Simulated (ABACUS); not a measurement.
# CrB2 (P6/mmm) in ABACUS: notebook, part 2 of 2

ABACUS 3.10.1. Earlier steps stand in the parts before.

### 3 Equation of state, r2SCAN, collinear spin, ferromagnetic start, 7.35 Å³/atom (volume scaled by 0.94)

Contents of run_abacus.py:

```python
"""ABACUS run from a structure file: ASE reads it, the script writes STRU, KPT and INPUT."""
import re
import subprocess
import spglib
from ase import Atoms
from ase.io import read
from ase.units import Bohr

atoms = read("CrB2.cif")
cell, frac, numbers = spglib.standardize_cell((atoms.cell[:], atoms.get_scaled_positions(), atoms.numbers), to_primitive=True, symprec=1e-4)
atoms = Atoms(numbers=numbers, cell=cell, scaled_positions=frac, pbc=True)  # the primitive cell
atoms = atoms[(-atoms.numbers).argsort(kind="stable")]  # ABACUS lists atoms element by element
pseudo = {'Cr': 'Cr_ONCV_PBE-1.2.upf', 'B': 'B_ONCV_PBE-1.2.upf'}
orbital = {}
magmoms = [3.0, 0.0, 0.0]
kmesh = [6, 6, 6]
params = {
    'suffix': 'CrB2',
    'calculation': 'scf',
    'basis_type': 'pw',
    'pseudo_dir': './',
    'symmetry': 1,
    'dft_functional': 'MGGA_X_R2SCAN+MGGA_C_R2SCAN',
    'ecutwfc': 110,
    'pseudo_rcut': 7,
    'nspin': 2,
    'nbands': 16,
    'ks_solver': 'dav',
    'smearing_method': 'fd',
    'smearing_sigma': 0.00367493,
    'scf_thr': 1e-08,
    'scf_nmax': 100,
    'mixing_type': 'broyden',
    'mixing_beta': 0.4,
    'cal_force': 1,
    'cal_stress': 1,
    'mixing_tau': 1,
    'kpar': 4,
}

symbols = atoms.get_chemical_symbols()
elements = list(dict.fromkeys(symbols))
lines = ["ATOMIC_SPECIES"] + [f"{e} {atoms.get_masses()[symbols.index(e)]:.4f} {pseudo[e]}" for e in elements]
if orbital:
    lines += ["", "NUMERICAL_ORBITAL"] + [orbital[e] for e in elements]
lines += ["", "LATTICE_CONSTANT", f"{1 / Bohr:.10f}", "", "LATTICE_VECTORS"]
lines += [" ".join(f"{x:.10f}" for x in v) for v in atoms.cell]
lines += ["", "ATOMIC_POSITIONS", "Direct"]
for e in elements:
    lines += ["", e, "0.0", str(symbols.count(e))]
    for i, p in enumerate(atoms.get_scaled_positions(wrap=False)):
        if symbols[i] == e:
            mag = "" if magmoms is None else " mag " + " ".join(str(x) for x in (magmoms[i] if isinstance(magmoms[i], list) else [magmoms[i]]))
            lines.append(" ".join(f"{x:.10f}" for x in p) + " 1 1 1" + mag)
open("STRU", "w").write("\n".join(lines) + "\n")
open("KPT", "w").write("K_POINTS\n0\nGamma\n%d %d %d 0 0 0\n" % tuple(kmesh))
open("INPUT", "w").write("INPUT_PARAMETERS\n" + "".join(f"{k:<20s}{v}\n" for k, v in params.items()))

done = subprocess.run(['mpirun', '-np', '4', 'abacus'])
if done.returncode:
    raise SystemExit(done.returncode)
log = open("OUT.CrB2/running_scf.log").read()
print("final energy (eV):", re.findall(r"FINAL_ETOT_IS (\S+)", log))
```

Contents of CrB2.cif:

```cif
data_CrB2
_cell_length_a 2.90937074
_cell_length_b 2.90937074
_cell_length_c 3.00732935
_cell_angle_alpha 90.00000000
_cell_angle_beta 90.00000000
_cell_angle_gamma 120.00000000
_space_group_name_H-M_alt 'P6/mmm'
_space_group_name_Hall '-P 6 2'
_space_group_IT_number 191
loop_
_space_group_symop_operation_xyz
'x,y,z'
'-x,-y,-z'
'x-y,x,z'
'-x+y,-x,-z'
'-y,x-y,z'
'y,-x+y,-z'
'-x,-y,z'
'x,y,-z'
'-x+y,-x,z'
'x-y,x,-z'
'y,-x+y,z'
'-y,x-y,-z'
'-y,-x,-z'
'y,x,z'
'-x,-x+y,-z'
'x,x-y,z'
'-x+y,y,-z'
'x-y,-y,z'
'y,x,-z'
'-y,-x,z'
'x,x-y,-z'
'-x,-x+y,z'
'x-y,-y,-z'
'-x+y,y,z'
loop_
_atom_site_label
_atom_site_type_symbol
_atom_site_symmetry_multiplicity
_atom_site_Wyckoff_symbol
_atom_site_fract_x
_atom_site_fract_y
_atom_site_fract_z
_atom_site_occupancy
Cr1 Cr 1 a 0.0000000000 0.0000000000 0.0000000000 1
B1 B 2 d 0.6666666667 0.3333333333 0.5000000000 1
```

Potentials or basis: SG15 ONCV 1.2 PBE, plane waves.

The run is started by

```bash
> OMP_NUM_THREADS=1 python run_abacus.py > log
```

4 MPI ranks of Intel Xeon Platinum 8259CL at 2.50GHz (Skylake/Cascade Lake), shared host.

The run converged. Its results:

- Free energy: -2434.7125 eV
- Pressure: 18.0 GPa
- Band gap on the k mesh: none (metal or under the smearing width)
- Net moment: 1.92 μB per cell
- Absolute moment: 2.31 μB per cell

Caveat: the k mesh is coarse (spacing up to 0.42 Å⁻¹), so the values aren't converged; the potentials were made for another functional, which shifts forces and pressure; a cell with one magnetic atom can't hold antiferromagnetic order, which such compounds often take.

### 4 Equation of state, r2SCAN, collinear spin, ferromagnetic start, 7.66 Å³/atom (volume scaled by 0.98)

run_abacus.py is that of step 3.

CrB2.cif: that of step 3 with these lines changed.

```diff
@@ -1,5 +1,5 @@
 data_CrB2
-_cell_length_a 2.90937074
-_cell_length_b 2.90937074
-_cell_length_c 3.00732935
+_cell_length_a 2.95006651
+_cell_length_b 2.95006651
+_cell_length_c 3.04939535
 _cell_angle_alpha 90.00000000
```

The run is started by

```bash
> OMP_NUM_THREADS=1 python run_abacus.py > log
```

Hardware: 4 MPI ranks of Intel Xeon Platinum 8259CL at 2.50GHz (Skylake/Cascade Lake), shared host.

Results (log left out):

```
Free energy            : -2434.7907 eV
Pressure               : 9.3 GPa
Band gap on the k mesh : none (metal or under the smearing width)
Net moment             : 2.21 μB per cell
Absolute moment        : 2.64 μB per cell
```

Caveat: the k mesh is coarse (spacing up to 0.41 Å⁻¹), so the values aren't converged; the potentials were made for another functional, which shifts forces and pressure; a cell with one magnetic atom can't hold antiferromagnetic order, which such compounds often take.

### 5 Equation of state, r2SCAN, collinear spin, ferromagnetic start, 7.97 Å³/atom (volume scaled by 1.02)

run_abacus.py is that of step 4.

CrB2.cif: that of step 4 with these lines changed.

```diff
@@ -1,5 +1,5 @@
 data_CrB2
-_cell_length_a 2.95006651
-_cell_length_b 2.95006651
-_cell_length_c 3.04939535
+_cell_length_a 2.98966945
+_cell_length_b 2.98966945
+_cell_length_c 3.09033172
 _cell_angle_alpha 90.00000000
```

The run is started by

```bash
> OMP_NUM_THREADS=1 python run_abacus.py > log
```

4 MPI ranks of Intel Xeon Platinum 8259CL at 2.50GHz (Skylake/Cascade Lake), shared host.

Results (log left out):

- Free energy: -2434.8278 eV
- Pressure: 2.4 GPa
- Band gap on the k mesh: none (metal or under the smearing width)
- Net moment: 2.47 μB per cell
- Absolute moment: 2.94 μB per cell

Caveat: the k mesh is coarse (spacing up to 0.40 Å⁻¹), so the values aren't converged; the potentials were made for another functional, which shifts forces and pressure; a cell with one magnetic atom can't hold antiferromagnetic order, which such compounds often take.

### 6 Equation of state, r2SCAN, collinear spin, ferromagnetic start, 8.29 Å³/atom (volume scaled by 1.06)

run_abacus.py is that of step 5.

CrB2.cif: that of step 5 with these lines changed.

```diff
@@ -1,5 +1,5 @@
 data_CrB2
-_cell_length_a 2.98966945
-_cell_length_b 2.98966945
-_cell_length_c 3.09033172
+_cell_length_a 3.02825008
+_cell_length_b 3.02825008
+_cell_length_c 3.13021136
 _cell_angle_alpha 90.00000000
```

Potentials or basis: SG15 ONCV 1.2 PBE, plane waves.

The run is started by

```bash
> OMP_NUM_THREADS=1 python run_abacus.py > log
```

Hardware: 4 MPI ranks of Intel Xeon Platinum 8259CL at 2.50GHz (Skylake/Cascade Lake), shared host.

Results (log left out):

```
Free energy            : -2434.8154 eV
Pressure               : -6.5 GPa
Band gap on the k mesh : none (metal or under the smearing width)
Net moment             : 2.50 μB per cell
Absolute moment        : 3.03 μB per cell
```

Caveat: the k mesh is coarse (spacing up to 0.40 Å⁻¹), so the values aren't converged; the potentials were made for another functional, which shifts forces and pressure; a cell with one magnetic atom can't hold antiferromagnetic order, which such compounds often take.

### 7 Equation of state, r2SCAN, collinear spin, ferromagnetic start

No new run: the results of the series are fitted here.

Results:

```yaml
Equilibrium_volume: "8.06 Å³/atom (rough: see the caveat)"
Bulk_modulus_at_fixed_shape_and_positions: 225 GPa (rough)
```

Energy against volume, from the lowest point:
```
volume (Å³/atom)  energy (meV/atom)
           7.348              38.43
           7.661              12.36
           7.974               0.00
           8.286               4.11
```

Caveat: the k mesh is coarse (spacing up to 0.41 Å⁻¹), so the values aren't converged; the fit is doubtful: noisy points or a state that changes with volume; the cell was scaled at fixed shape and fractional positions, which overstates the stiffness of a crystal with free parameters, most of all of layers and chains; the potentials were made for another functional, which shifts forces and pressure.
